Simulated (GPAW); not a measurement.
Write an ASE script for GPAW 26.7.0 that does the following.

```
Task                : equation of state
Functional          : r2SCAN
Dispersion          : D4
Potentials or basis : GPAW PAW data sets (gpaw-data 1.2.1)
Cutoff              : 800 eV
Basis               : pw
k mesh              : 6 × 6 × 6
Occupations         : fermi-dirac, width 0.05 eV
Spin                : no spin polarisation
Maxiter             : 150
Eos scales          : [0.94, 0.96, 0.98, 1.0, 1.02, 1.04, 1.06]
```

Crystal: LaS.

```
La S
1.0
     0.00000    2.92700    2.92700
     2.92700    0.00000    2.92700
     2.92700    2.92700    0.00000
La S
1 1
Cartesian
  0.0000 0.0000 0.0000
  2.9270 2.9270 2.9270
```

The input as run:

run.py

```python
from ase import Atoms
from ase.calculators.mixing import SumCalculator
from ase.eos import EquationOfState
from ase.io import Trajectory
from ase.units import GPa
from dftd4.ase import DFTD4
from gpaw import GPAW, PW

atoms = Atoms(['La', 'S'],
              cell=[[0.0, 2.927, 2.927],
                    [2.927, 0.0, 2.927],
                    [2.927, 2.927, 0.0]],
              scaled_positions=[[0.0, 0.0, 0.0],
                                [0.5, 0.5, 0.5]],
              pbc=True)

traj = Trajectory('eos.traj', 'w')
volumes, energies = [], []
for x in [0.94, 0.96, 0.98, 1.0, 1.02, 1.04, 1.06]:
    a = atoms.copy()
    a.set_cell(atoms.cell * x**(1 / 3), scale_atoms=True)
    calc = GPAW(mode=PW(800),
                xc='MGGA_X_R2SCAN+MGGA_C_R2SCAN',
                kpts={'size': (6, 6, 6), 'gamma': True},
                occupations={'name': 'fermi-dirac', 'width': 0.05},
                nbands=21,
                convergence={'density': 1e-05, 'energy': 1e-05},
                maxiter=150,
                txt=f'eos-{x:.2f}.txt')
    a.calc = SumCalculator([calc, DFTD4(method='r2scan')])
    energies.append(a.get_potential_energy())
    volumes.append(a.get_volume())
    p = -a.get_stress()[:3].mean() / GPa
    calc.write(f'eos-{x:.2f}.gpw')
    traj.write(a)
    print(f'{x:.2f} {volumes[-1]:10.4f} A^3 {energies[-1]:14.6f} eV {p:9.3f} GPa', flush=True)

v0, e0, B = EquationOfState(volumes, energies, eos='birchmurnaghan').fit()
print(f'V0 = {v0:.4f} A^3, E0 = {e0:.6f} eV, B0 = {B / GPa:.2f} GPa')
```

Potentials or basis: GPAW PAW data sets (gpaw-data 1.2.1), pw.

The run is started by

```sh
$ OMP_NUM_THREADS=1 python run.py
```

Results of the run:

```yaml
Equilibrium_volume: "25.30 Å³/atom (rough: see the caveat)"
Bulk_modulus: 86 GPa (rough)
```

Caveat: one-centre terms of the f shell are cut off; the PAW data sets were made with another functional, which shifts forces and pressure a little.

Run time: 8.2 min on 1 thread of Arm Neoverse V2, with other jobs on the host, peak memory 5.1 GiB.
